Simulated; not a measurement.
This input for GdTaO₄ was spoiled on purpose:

```yaml
crystal:
  lattice:
    - [5.1677178871, 0.0, 0.6068626056]
    - [0.0, 5.5885343532, 0.0]
    - [0.0009465982, 0.0, 5.3944482049]
  atoms:
    - { symbol: Gd, position: [0.5, 0.2332385312, 0.25], spin: 7.0 }
    - { symbol: Gd, position: [0.5, 0.7667614688, 0.75], spin: 7.0 }
    - { symbol: Ta, position: [0.0, 0.6894956956, 0.25] }
    - { symbol: Ta, position: [0.0, 0.3105043044, 0.75] }
    - { symbol: O, position: [0.2276689484, 0.565275207, 0.4953028738] }
    - { symbol: O, position: [0.7723310516, 0.565275207, 0.0046971262] }
    - { symbol: O, position: [0.7723310516, 0.434724793, 0.5046971262] }
    - { symbol: O, position: [0.2276689484, 0.434724793, 0.9953028738] }
    - { symbol: O, position: [0.2474566134, 0.9089246979, 0.1053696076] }
    - { symbol: O, position: [0.7525433866, 0.9089246979, 0.3946303924] }
    - { symbol: O, position: [0.7525433866, 0.0910753021, 0.8946303924] }
    - { symbol: O, position: [0.2474566134, 0.0910753021, 0.6053696076] }
basis:
  ecutwfc: 420
  ecutrho_ratio: 4
kpoints:
  mp_grid: { grid: [4, 4, 4] }
hamiltonian:
  xc: pbe
  hubbard: { sites: [{ species: Gd, l: f, u_eff: 6.0 }] }
scf:
  max_iter: 75
output:
  forces: true
  stress: true
magnetization:
  spin_polarized: true
```

Launched as:
```sh
dft run input.yaml --threads 4 --pin off --max-ram 8192MiB --backend cpu --events-out ev --progress --plain --runs-dir out
```

Q: What is wrong with it?

A: No occupation method. Against the sound input: scf.occupations: {"method": "gaussian", "width": 0.05} → null (the cap on iterations is only a precaution).

What the program printed:

```
Error: YAML parse error: `scf.occupations.method` is required: fixed only where the cell keeps a band gap throughout the run, explicit beside scf.occupations.values (under evaluate: without them), else a smearing such as fermi_dirac (scf.occupations.width is optional; its entry in the input reference gives the default)
```

The input was refused before any iteration. Cost: 0.02 s on 4 threads of Arm Neoverse V2 (shared host), peak memory 0.023 GiB. The run before the change (PBE+U (U_eff = 6 eV on Gd 4f), 420 eV, 4×4×4 mesh) gave:

| run | P (GPa) | gap on the mesh (eV) | cell moment (μB) | largest force component (eV/Å) |
| --- | --- | --- | --- | --- |
| sound | 0.0 | 4.07 | 14.00 | 0.007 |

The two runs also differ in their start: the sound one had the moments 7.56, 7.56, 0.00, 0.00, 0.00, 0.00, 0.00, 0.00, 0.00, 0.00, 0.00, 0.00 μB typed, and went on from the state of an earlier run.

The chain of runs began from a cell as deposited in COD, expanded in volume. The relaxed cell keeps the space group but stands far from the database's in volume, proportions or bond lengths, so the results may not describe the measured structure. The database's entry of this formula in the relaxed cell's space group, P2/c, has axes of 5.168 × 5.356 × 5.506 Å and 12.61 Å³/atom (1981), the relaxed one 5.203 × 5.394 × 5.589 Å and 12.98.

Of that run: The run wasn't fully tested for a lower electronic state.
